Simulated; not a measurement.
# InP: one run, from forces to fields

One self-consistent run on InP (a crystal from a database, its volume scaled a little), nothing relaxed, to see whether it is a metal or has a gap, how the charge is shared and how far the cell is from equilibrium.

The COD entry's cell or inner coordinates are ideal or old and differ from later refinements, so a difference from it is no clean test against experiment.

Method: DFT, PBE, no spin polarisation, plane waves, PAW.

**The experiment to reproduce.**

A printed reference work, data compilation reports, for a bulk crystal of InP at 1.6 K: band gap 1.4236 eV (direct).

The runs below are set against these values where they give the same quantity.

### 1 The structure

It takes space group F-43m (No. 216, cubic). Conventional cell: a = 5.929 Å, b = 5.929 Å, c = 5.929 Å, α = 90.00°, β = 90.00°, γ = 90.00°. P (site symmetry -43m) is surrounded by 4 In at 2.57 Å. In (site symmetry -43m) has 4 P at 2.57 Å as nearest neighbours.

Its coordinates follow in the input file.

The run starts from a saved solution of this cell (checkpoint.read), perhaps found on another mesh.

### 2 Self-consistent run

Contents of input.yaml:

```yaml
crystal:
  lattice:
    - [0.0, 2.964659, 2.964659]
    - [2.964659, 0.0, 2.964659]
    - [2.964659, 2.964659, 0.0]
  atoms:
    - { symbol: P, position: [0.25, 0.25, 0.25] }
    - { symbol: In, position: [0.0, 0.0, 0.0] }
  symmetry: { tolerance: 0.0003 }
kpoints:
  mp_grid: { grid: [8, 8, 8], shift: [0, 0, 0] }
  band_path:
    path:
      - [0.0, 0.0, 0.0]
      - [-0.5, -0.5, 0.0]
      - [-0.375, -0.375, 0.25]
      - [-0.375, 0.0, 0.375]
      - [0.0, 0.0, 0.0]
      - [0.0, 0.0, 0.5]
      - [-0.5, -0.25, 0.25]
      - [-0.5, -0.5, 0.0]
    npoints: 8
magnetization:
  spin_polarized: false
scf:
  occupations: { method: fermi_dirac, width: 0.0429 }
  lower_state_search: "off"
  max_iter: 200
hamiltonian:
  pseudopotentials: { kind: paw }
  xc: pbe
basis:
  ecutwfc: 420
  fft_grid_basis: typed
output:
  forces: true
  stress: true
  eigenvalues: true
  bader: true
  populations: true
  elf: true
  write_potential: true
  volumetric_format: npy
  dos:
    e_range: [-12, 8]
    de: 0.05
    projected: { site_lists: { In: [In], P: [P] } }
checkpoint:
  read: saved_state
```

Log, shortened:

```text
Warning: checkpoint.read: basis.xc_grid differs: saved 1, current 2 (points along each axis for each point of the dense box; where the key is left out runs that use forces, runs that use the stress, dielectric runs by a finite field, finite-displacement phonons, runs of [...]
Warning: RAYON_NUM_THREADS=1 ignored (pool sized by the plan → 1); use --threads N
[...]
Pseudopotentials: kind: paw
Pseudopotential: P, paw, valence charge 5, recommended cutoff 420 eV (normal), P.paw
Pseudopotential: In, paw, valence charge 13, recommended cutoff 420 eV (normal), In.paw
Functional definition: PBE
[...]
Crystal: 2 atoms, lattice volume = 52.114 Å³
Basis set: ecut = 420 eV, 965 PW (Γ), exchange–correlation on 60×60×60 points (8 copies of the dense FFT grid, shifted against one another)
Bands: 13, of which v1, the nominal top of the filled ones, is band 9 counted from 1 (8 counted from 0)
Symmetry: 24 space group operations
Space group: F-43m (ITA 216), of the structure as read, at distance tolerance 1.1e-3 Å
k-points: 29 of 512 (time reversal used)
[...]
SCF iter   1: F=—  HF=-6354.004221 eV  |F-HF|=—  |Δ(HF+E_count)|=         —  Δρ=5.17e-4  dr2=2.36e-4  ethr=3.00e-6  ⟨swp⟩=2.9  Hψ=3380  notcnv=0
[...]
SCF iter   5: F=-6354.004269 eV  HF=-6354.004269 eV  |F-HF|=1.08e-8  |Δ(HF+E_count)|=   1.38e-7  Δρ=4.22e-6  dr2=6.51e-9  ethr=5.56e-10  ⟨swp⟩=10.8  Hψ=2887  notcnv=0
[...]
NSCF: frozen V_eff on 57 k-points
SCF converged after 5 iterations
Free energy (F): -6354.004269 eV
[...]
E sigma→0 (E₀):  -6354.004265 eV
Entropy (-TS):   -0.000010 eV (-0.005 meV/atom)
Fermi energy:    6.851701 eV
[...]
--- Forces (eV/Å), atoms counted from 1 ---
  atom   1  P     -0.00000000    -0.00000000     0.00000000
  atom   2  In     0.00000000    -0.00000000    -0.00000000
[...]
--- Stress (GPa, compression-positive) ---
        0.929003       0.000000      -0.000000
       -0.000000       0.929003       0.000000
       -0.000000       0.000000       0.929003
  P = ⅓ Tr σ = 0.9290 GPa (9.290 kbar)
--- Band table (eV; the first three rows and the last of 29) ---
  k-point 0: bands = ["-7.5587", "-7.5587", "-7.5587", "-7.4232", "-7.4232", "-4.7213", "6.5631", "6.5631", "6.5631", "7.0885", "10.6515", "10.6515", "10.6515"]
[...]
--- Löwdin populations: 2 sites ---
  site symbol       q [e]
     0      P      5.2608
     1     In     12.6966
  spilling = 0.002365 (of n_electrons = 18.000000)
--- Bader charges: 2 sites ---
  site symbol  charge [e]  shift [e]
     0      P     -0.8843     0.0029
     1     In      0.8843     0.0029
  estimated error of the sums over rays = 1.9e-4 e
```

Run time: 18 s. Hardware: 1 thread of an Arm CPU, shared host; peak memory 0.32 GiB.

### 3 How far from equilibrium

All forces vanish by the symmetry of the sites.

Diagonalising the stress gives 0.93, 0.93, 0.93 GPa, so P = 0.93 GPa (positive in compression).

### 4 The band path (bands.tsv)

From bands.tsv, levels at the corners of the path, in eV from the valence-band top on the mesh:

```
point  band 7  band 8  band 9  band 10  band 11  band 12
    Γ    0.00    0.00    0.00     0.53     4.09     4.09
    X   -5.60   -2.21   -2.21     1.82     2.27     9.00
    U   -5.46   -3.14   -1.84     2.38     4.32     7.41
    K   -5.46   -3.14   -1.84     2.38     4.32     7.41
    Γ    0.00    0.00    0.00     0.53     4.09     4.09
    L   -5.55   -0.92   -0.92     1.42     4.80     4.80
    W   -5.46   -2.81   -2.76     4.24     4.29     5.48
    X   -5.60   -2.21   -2.21     1.82     2.27     9.00
```

The same bands between the corners:

```
distance (1/Å)  band 9  band 10
          0.00    0.00     0.53
          0.26   -0.49     2.03
          0.53   -1.33     2.51
          0.79   -1.97     1.96
          1.06   -2.21     1.82
          1.15   -2.18     1.93
          1.25   -2.11     2.08
          1.34   -2.00     2.22
          1.43   -1.84     2.38
          1.60   -1.98     2.91
          1.76   -2.19     3.76
          1.92   -1.98     2.91
          2.08   -1.84     2.38
          2.36   -1.21     2.86
          2.65   -0.54     2.71
          2.93   -0.12     1.85
          3.21    0.00     0.53
          3.44   -0.18     1.52
          3.67   -0.53     1.70
          3.90   -0.82     1.51
          4.12   -0.92     1.42
          4.31   -1.08     2.10
          4.50   -1.55     3.07
          4.69   -2.19     3.76
          4.87   -2.76     4.24
          5.01   -2.69     3.60
          5.14   -2.51     2.72
          5.27   -2.30     2.07
          5.40   -2.21     1.82
```

### 5 Density of states

States per cell by energy window, from dos.tsv and pdos.tsv (tetrahedra; eV from the Fermi level):

```
from    to  total  In s  In p   P s   P p
-6.0  -5.0   1.29  0.52  0.10  0.06  0.60
-5.0  -4.0   0.42  0.13  0.04  0.05  0.20
-4.0  -3.0   0.64  0.06  0.17  0.03  0.37
-3.0  -2.0   1.69  0.06  0.48  0.03  1.10
-2.0  -1.0   1.66  0.02  0.36  0.01  1.23
-1.0   0.0   0.30  0.00  0.04  0.00  0.25
 0.0   1.0   0.00  0.00  0.00  0.00  0.00
 1.0   2.0   0.34  0.10  0.09  0.07  0.07
 2.0   3.0   1.75  0.43  0.48  0.21  0.46
```

On the mesh the valence top lies at -0.29 eV and the conduction bottom at 0.24 eV on this scale.

### 6 How the electrons are shared

By element, from the tables in the log (a charge is positive for electrons lost): Löwdin charges also hold the electrons that the projection spills.

```
element  atoms  Bader charge (e)  Bader volume (Å³)  Löwdin charge (e)
      P      1             -0.88               29.6              -0.26
     In      1             +0.88               22.5              +0.30
```

### 7 Fields in real space

Maps in the plane spanned by b and c at height 0.000 along a (axes of the input's cell), one cell: b runs left to right (13 points from zero), c bottom to top (13 points), 60° apart. These are the smooth PAW fields, not the true ones near the nuclei.

Valence density. Ten steps from '0' (0.02 e/Å³) to '9' (13.10 e/Å³), finer at the low end (step k begins (100^(k/10) - 1)/99 of the way up):
```
9974210001247
6764210000124
3443210000012
1222110000001
1222210000000
1222221000000
1223322100000
1223332211111
1223333221222
3222333222344
6422222222467
9742222222479
9963111111369
```

ELF. Ten even steps from '0' (0.00) to '9' (0.80):
```
0013233333231
2123221111223
3333221000122
3323331000013
5677653100013
6899986310013
6899998631113
5899999853223
3699999963222
3379999973333
2227999972321
0123688863310
0023356653320
```

Atoms within 0.2 Å of the plane, in fractions of b and c: In at (0.00, 0.00).

At the density minimum on some short contacts:

```
contact  length (Å)  minimum at (fraction)  density (e/Å³)  ELF
 P1–In2       2.567             none clear               –    –
```

### 8 Results

```
                                      quantity                value
                                 largest force           0.000 eV/Å
                                      pressure              0.9 GPa
formation energy (elements from separate runs)        -0.24 eV/atom
                           gap (mesh and path)      0.53 eV, direct
                                 Bader charges  P -0.88, In +0.88 e
```

What this shows: The levels show a gap of 0.53 eV, direct at the points sampled. A semilocal functional usually gives too small a gap. Set against separate runs on the elements (P black phosphorus, In body-centred tetragonal), it forms at -0.24 eV per atom, a bound cell by that test. In loses most charge (+0.88 e on average) and P gains most (-0.88 e). At 0.9 GPa the cell is compressed and would expand.

A measured gap of InP is 1.4236 eV (direct; 1.6 K; a printed reference work, data compilation); the calculated 0.53 eV misses it by -63.1 %. The calculation is for zero temperature, without spin-orbit coupling, at a pressure of 0.9 GPa, and reads a Kohn-Sham gap on the points sampled.
